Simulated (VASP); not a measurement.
A run of VASP 6.6.1 is set up as follows.

Contents of INCAR:

```
PREC = Accurate ; ENCUT = 600
EDIFF = 1E-6 ; ISMEAR = -1
SIGMA = 0.05 ; LREAL = F
LASPH = T ; NELM = 80
ALGO = Normal ; ISIF = 3
LWAVE = F ; LCHARG = F
GGA = PS ; IBRION = 2
NSW = 40 ; EDIFFG = -0.01
PSTRESS = 200
```

KPOINTS

```
regular mesh
0
Gamma
  5 5 5
```

Contents of POSCAR:

```
TaF3
1.0
    3.9012000000      0.0000000000      0.0000000000
    0.0000000000      3.9012000000      0.0000000000
    0.0000000000      0.0000000000      3.9012000000
Ta F
1 3
Direct
    0.0000000000      0.0000000000      0.0000000000
    0.0000000000      0.0000000000      0.5000000000
    0.0000000000      0.5000000000      0.0000000000
    0.5000000000      0.0000000000      0.0000000000
```

Potentials or basis: VASP PAW PBE potentials, release 64 (Ta_pv, F).

Command:

```bash
$ cat potpaw_PBE.64/Ta_pv/POTCAR potpaw_PBE.64/F/POTCAR > POTCAR
$ mpirun -np 1 vasp_std > vasp.out
```

(1) What does it give for the space group after relaxing (to 0.05 Å)?

(2) What does it give for the relaxed volume?

Results:

(1) Pm-3m (No. 221).

(2) 14.91 Å³/atom.

Caveat: the cell is relaxed towards a set pressure, so the enthalpy falls and the energy may rise; the PAW data sets were made with another functional, which shifts forces and pressure a little.

Timing: the PBEsol cell relaxation behind this (4 atoms in its input) needed 19 s of wall time on one MPI rank of Intel Xeon Platinum 8488C (Sapphire Rapids). The host was shared, so the time is rough.
